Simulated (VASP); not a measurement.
A run of VASP 6.6.1 is set up as follows.

Contents of INCAR:

```
  ALGO = Normal
  EDIFF = 1E-7
  ENCUT = 520
  GGA = CA
  ISIF = 2
  ISMEAR = 0
  LASPH = T
  LCHARG = T
  LELF = T
  LREAL = F
  LVHAR = T
  LWAVE = F
  NBANDS = 16
  NELM = 100
  PREC = Accurate
  SIGMA = 0.15
```

File KPOINTS:

```
k-points
0
Gamma
  14 14 14
```

The input POSCAR:

```
HgSe
1.0
    0.0000000000      2.9046120000      2.9046120000
    2.9046120000      0.0000000000      2.9046120000
    2.9046120000      2.9046120000      0.0000000000
Hg Se
1 1
Direct
    0.0000000000      0.0000000000      0.0000000000
    0.5000000000      0.5000000000      0.5000000000
```

Potentials or basis: VASP PAW LDA potentials, release 64 (Hg, Se).

The run is started by

```bash
$ cat potpaw_LDA.64/Hg/POTCAR potpaw_LDA.64/Se/POTCAR > POTCAR
$ mpirun -np 1 vasp_std > vasp.out
```

Task: What does it give for the pressure?

Result: -5.9 GPa.

Task: What does it give for the band gap on the k mesh?

Result: None (metal or under the smearing width).

Spin-orbit coupling is left out, which matters for the levels of Hg.

Time and hardware: the LDA single point behind this (2 atoms in its input) took 23 s of wall time on one MPI rank of Intel Xeon 6975P-C (Granite Rapids). The host was shared with other jobs, which can slow a run.
